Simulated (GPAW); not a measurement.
The system is Ba.

```
Ba
1.0
    -2.50650    2.50650    2.50650
     2.50650   -2.50650    2.50650
     2.50650    2.50650   -2.50650
Ba
1
Cartesian
  0.0000 0.0000 0.0000
```

| Quantity | Value |
| --- | --- |
| Program | GPAW 26.7.0 |
| Task | relaxation of cell and atoms |
| Functional | LDA |
| Potentials or basis | the program's PAW data sets (release 1.2.1) made for this functional |
| Cutoff | 600 eV |
| Basis | pw |
| k mesh | 7 × 7 × 7 |
| Occupations | fermi-dirac, width 0.05 eV |
| Spin | no spin polarisation |

At the start: pressure -1.2 GPa; volume 62.99 Å³/atom.

Task: Where does the relaxation end?

Result: Over 4 steps the energy falls by 31.7 meV/atom and the volume is 54.81 Å³/atom (-13.0 %); space group Im-3m (No. 229, to 0.05 Å).

The path:
```csv
step,energy change (eV),largest force (eV/Å),pressure (GPa),volume (Å³)
1,0.0000,0.0000,-1.18,62.99
2,-0.0084,0.0000,-1.05,61.75
3,-0.0314,0.0000,0.10,54.25
4,-0.0317,0.0000,-0.01,54.81
```

Final structure:
```
CELL_PARAMETERS angstrom
-2.39295 2.39295 2.39295
2.39295 -2.39295 2.39295
2.39295 2.39295 -2.39295
ATOMIC_POSITIONS crystal
Ba 0.00000 0.00000 0.00000
```

Caveat: the real-space grid changes only in steps as the cell moves.

The LDA cell relaxation behind this took 26 s on one thread of Arm Neoverse V1. The host was shared with other jobs, which can slow a run.
